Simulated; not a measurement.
## MnH2O2: what changed settings do

The reference input for the program (plane-wave DFT with PAW):

```yaml
crystal:
  lattice:
    - [3.6067629179, 0.0, 0.0]
    - [-1.803381459, 3.1235483124, 0.0]
    - [0.0, 0.0, 4.467537]
  atoms:
    - { symbol: Mn, position: [0.33333333, 0.66666667, 0.977243], spin: 4.0 }
    - { symbol: H, position: [0.0, 0.0, 0.017037] }
    - { symbol: H, position: [0.66666667, 0.33333333, 0.425462] }
    - { symbol: O, position: [0.0, 0.0, 0.795794] }
    - { symbol: O, position: [0.66666667, 0.33333333, 0.206939] }
basis:
  ecutwfc: 420
kpoints:
  mp_grid: { grid: [6, 6, 4] }
hamiltonian:
  xc: pbe
scf:
  occupations: { method: gaussian, width: 0.1 }
  lower_state_search: "off"
output:
  forces: true
  stress: true
  eigenvalues: true
  populations: true
magnetization:
  spin_polarized: true
```

Command:

```bash
dft run input.yaml --threads 1 --pin off --max-ram 1331MiB --backend cpu --events-out ev --progress --plain --runs-dir out
```

The run converges in 15 SCF iterations on 24 irreducible k-points: pressure -0.87 GPa, largest force 0.147 eV/Å, gap on the sampled k-points 0.77 eV, cell moment 5.00 μB.

Settings here are deliberately varied, not converged. Each trial's input is given as a difference from the reference's; energies are extrapolated to zero smearing where there is one, and pressure is positive in compression. Charged cells sit in a uniform background, and their pressures hang on that convention.

Trial 1 (volume scaled far):

```diff
 crystal:
   lattice:
-    - [3.6067629179, 0.0, 0.0]
-    - [-1.803381459, 3.1235483124, 0.0]
-    - [0.0, 0.0, 4.467537]
+    - [2.6574856396, 0.0, 0.0]
+    - [-1.3287428198, 2.301450074, 0.0]
+    - [0.0, 0.0, 3.2917094059]
   atoms:
-    - { symbol: Mn, position: [0.33333333, 0.66666667, 0.977243], spin: 4.0 }
+    - { symbol: Mn, position: [0.3333333333, 0.6666666667, 0.977243], spin: 4.5 }
 basis:
-  ecutwfc: 420
+  ecutwfc: 160
+  precision: f64
 kpoints:
-  mp_grid: { grid: [6, 6, 4] }
+  mp_grid: { grid: [3, 3, 2] }
 hamiltonian:
+  pseudopotentials: { kind: nc }
 scf:
+  max_iter: 77
```

How does this run end?

The run converges in 21 SCF iterations on 6 irreducible k-points: pressure 695 GPa (unreliable at so low a cutoff), largest force 75.587 eV/Å (unreliable too), no gap, cell moment 0.00 μB. It warns that the cutoff lies under the recommended one, 1306 eV for these potentials; that the count of filled bands differs between k-points; that the starting moments were lost.

Trial 2:

```diff
 crystal:
   atoms:
-    - { symbol: Mn, position: [0.33333333, 0.66666667, 0.977243], spin: 4.0 }
+    - { symbol: Mn, position: [0.3333333333, 0.6666666667, 0.977243], spin: 4.5 }
 kpoints:
-  mp_grid: { grid: [6, 6, 4] }
+  mp_grid: { kspacing: 0.84 }
+  band_path: { path: [[0, 0, 0], [0.5, 0, 0], [0.5, 0.5, 0.5]], npoints: 8 }
 hamiltonian:
+  hubbard: { sites: [{ species: H, l: p, u_eff: 3.0, u: 4.0 }] }
 scf:
+  max_iter: 51
```

What happens?

The program refuses the input:

```text
Error: inconsistent input (hamiltonian.hubbard.sites[].l, hamiltonian.hubbard.sites[].shell): the file of H doesn't list 2p, and it can't be added: PBE doesn't bind the shell 2p of the free atom, whose level lies at +0.31 eV. Type an atom or ion with it (hamiltonian.pseudopotentials.projection_atoms), take another file or name another shell
```

Next try, with these keys changed back:

```diff
 hamiltonian:
-  hubbard: { sites: [{ species: H, l: p, u_eff: 3.0, u: 4.0 }] }
```

The run converges in 15 SCF iterations on 6 irreducible k-points: energy 3.96 meV per atom above the reference, pressure -0.78 GPa, largest force 0.152 eV/Å, gap on the sampled k-points 0.77 eV, cell moment 5.00 μB.

Trial 3:

```diff
 crystal:
   atoms:
-    - { symbol: Mn, position: [0.33333333, 0.66666667, 0.977243], spin: 4.0 }
-    - { symbol: H, position: [0.0, 0.0, 0.017037] }
-    - { symbol: H, position: [0.66666667, 0.33333333, 0.425462] }
-    - { symbol: O, position: [0.0, 0.0, 0.795794] }
-    - { symbol: O, position: [0.66666667, 0.33333333, 0.206939] }
+    - { symbol: Mn, position: [0.6803333333, 1.5746666667, 1.757243], spin: -5.0 }
+    - { symbol: H, position: [0.347, 0.908, 0.797037] }
+    - { symbol: H, position: [1.0136666667, 1.2413333333, 1.205462] }
+    - { symbol: O, position: [0.347, 0.908, 1.575794] }
+    - { symbol: O, position: [1.0136666667, 1.2413333333, 0.986939] }
 kpoints:
-  mp_grid: { grid: [6, 6, 4] }
+  mp_grid: { kspacing: 1.2 }
 hamiltonian:
-  xc: pbe
+  xc: pbesol
+  dispersion: d3bj
 scf:
-  occupations: { method: gaussian, width: 0.1 }
+  occupations: { method: fermi_dirac, width: "0.02 Ry" }
+  mixing: { algorithm: anderson, ndim: 3, preconditioner: ldos }
+  initial_density: { chi_scale: 0, normalization: atom }
+  max_iter: 92
 magnetization:
-  spin_polarized: true
+  spin_polarized: false
```

How does this run end?

The program refuses the input:

```text
Error: inconsistent input (magnetization.spin_polarized): false but per-atom `spin:`, `per_species`, `initial_magnetization`, `magnetic_field`, or `spin_locking` is set
```

Next try, with these keys changed back:

```diff
 crystal:
   atoms:
-    - { symbol: Mn, position: [0.6803333333, 1.5746666667, 1.757243], spin: -5.0 }
+    - { symbol: Mn, position: [0.6803333333, 1.5746666667, 1.757243], spin: 4.5 }
 magnetization:
-  spin_polarized: false
+  spin_polarized: true
```

The run converges in 13 SCF iterations on 4 irreducible k-points: pressure -5.31 GPa, largest force 0.592 eV/Å, cell moment 4.90 μB. It warns that the state wasn't tested for a lower one.

Trial 4 (origin moved):

```diff
 crystal:
   atoms:
-    - { symbol: Mn, position: [0.33333333, 0.66666667, 0.977243], spin: 4.0 }
-    - { symbol: H, position: [0.0, 0.0, 0.017037] }
-    - { symbol: H, position: [0.66666667, 0.33333333, 0.425462] }
-    - { symbol: O, position: [0.0, 0.0, 0.795794] }
-    - { symbol: O, position: [0.66666667, 0.33333333, 0.206939] }
+    - { symbol: Mn, position: [1.0533333333, 1.0356666667, 1.309243], spin: 4.5 }
+    - { symbol: H, position: [0.72, 0.369, 0.349037] }
+    - { symbol: H, position: [1.3866666667, 0.7023333333, 0.757462] }
+    - { symbol: O, position: [0.72, 0.369, 1.127794] }
+    - { symbol: O, position: [1.3866666667, 0.7023333333, 0.538939] }
 kpoints:
-  mp_grid: { grid: [6, 6, 4] }
+  mp_grid: { grid: [3, 3, 1], shift: [0.5, 0.5, 0] }
 hamiltonian:
-  xc: pbe
+  xc: pbesol
```

How does this run end?

The run converges in 12 SCF iterations on 4 irreducible k-points: pressure -4.57 GPa, largest force 0.394 eV/Å, gap on the sampled k-points 1.62 eV, cell moment 5.00 μB. It warns that the mesh lowers the symmetry.

Trial 5:

```diff
 crystal:
   atoms:
-    - { symbol: Mn, position: [0.33333333, 0.66666667, 0.977243], spin: 4.0 }
+    - { symbol: Mn, position: [0.3333333333, 0.6666666667, 0.977243] }
 basis:
-  ecutwfc: 420
+  ecutwfc: 250
 kpoints:
-  mp_grid: { grid: [6, 6, 4] }
+  mp_grid: { grid: [7, 2, 4], shift: [0.37, 0.62, 0.97] }
 scf:
-  lower_state_search: "off"
 output:
-  populations: true
-magnetization:
-  spin_polarized: true
```

How does this run end?

The run converges in 15 SCF iterations on 56 irreducible k-points: energy 1.60 eV per atom above the reference, pressure -12.56 GPa (unreliable at so low a cutoff), largest force 0.977 eV/Å (unreliable too), no gap. It warns that the cutoff lies under the recommended one, 420 eV for these potentials; that the mesh lowers the symmetry.

Trial 6:

```diff
 crystal:
   atoms:
-    - { symbol: Mn, position: [0.33333333, 0.66666667, 0.977243], spin: 4.0 }
+    - { symbol: Mn, position: [0.3333333333, 0.6666666667, 0.977243], spin: 4.5 }
+total_charge: 0.25
 basis:
-  ecutwfc: 420
+  ecutwfc: 310
 kpoints:
-  mp_grid: { grid: [6, 6, 4] }
+  mp_grid: { grid: [3, 3, 1] }
 hamiltonian:
-  xc: pbe
+  xc: revpbe
```

What happens?

The run converges in 13 SCF iterations on 3 irreducible k-points: pressure -0.43 GPa (with the neutralising background of the charged cell), largest force 0.398 eV/Å, no gap, cell moment 4.75 μB. It warns that the cutoff lies under the recommended one, 420 eV for these potentials. Forces of revPBE on these PAW sets can be off by 10 %.

Trial 7 (volume scaled):

```diff
 crystal:
   lattice:
-    - [3.6067629179, 0.0, 0.0]
-    - [-1.803381459, 3.1235483124, 0.0]
-    - [0.0, 0.0, 4.467537]
+    - [3.618745607, 0.0, 0.0]
+    - [-1.8093728035, 3.1339256255, 0.0]
+    - [0.0, 0.0, 4.4823794246]
   atoms:
-    - { symbol: Mn, position: [0.33333333, 0.66666667, 0.977243], spin: 4.0 }
+    - { symbol: Mn, position: [0.3333333333, 0.6666666667, 0.977243], spin: 4.5 }
 kpoints:
-  mp_grid: { grid: [6, 6, 4] }
+  mp_grid: { grid: [3, 3, 2] }
 scf:
+  mixing: { algorithm: anderson, ndim: 20 }
+  initial_density: { chi_scale: 0, normalization: atom }
+  max_iter: 80
+  convergence: { dr2_threshold: "1e-10 eV" }
```

How does this run end?

The run converges in 14 SCF iterations on 6 irreducible k-points: energy 4.79 meV per atom above the reference, pressure -1.70 GPa, largest force 0.329 eV/Å, gap on the sampled k-points 0.78 eV, cell moment 5.00 μB. It warns that the state wasn't tested for a lower one.

Trial 8:

```diff
 crystal:
   atoms:
-    - { symbol: Mn, position: [0.33333333, 0.66666667, 0.977243], spin: 4.0 }
+    - { symbol: Mn, position: [0.3333333333, 0.6666666667, 0.977243], spin: 4.5 }
+total_charge: -0.1
 basis:
-  ecutwfc: 420
+  ecutwfc: 270
```

What does the program give?

The run converges in 12 SCF iterations on 24 irreducible k-points: pressure -1.43 GPa (with the neutralising background of the charged cell), largest force 0.284 eV/Å, no gap, cell moment 4.95 μB. It warns that the cutoff lies under the recommended one, 420 eV for these potentials.

Trial 9:

```diff
 crystal:
   atoms:
-    - { symbol: Mn, position: [0.33333333, 0.66666667, 0.977243], spin: 4.0 }
+    - { symbol: Mn, position: [0.3333333333, 0.6666666667, 0.977243], spin: 4.5 }
 kpoints:
-  mp_grid: { grid: [6, 6, 4] }
+  mp_grid: { kspacing: 0.48 }
```

What happens?

The run converges in 12 SCF iterations on 12 irreducible k-points: energy 0.10 meV per atom above the reference, pressure -0.87 GPa, largest force 0.148 eV/Å, gap on the sampled k-points 0.79 eV, cell moment 5.00 μB.

Timing: 14 of the runs behind this (inputs of 2 to 29 atoms) took 1.5 to 70 s of wall time each (median 6.6 s), on 1 to 8 threads (processor not recorded). Among them: revPBE single point, 3.3 s on one thread; PBEsol+D3(BJ) single point, 3.6 s on one thread; PBEsol single point, 5 s on one thread; PBE single point (7 runs), 1.5 to 19 s each on one thread. The times give a sense of scale, and aren't a controlled comparison. The program was a development build.
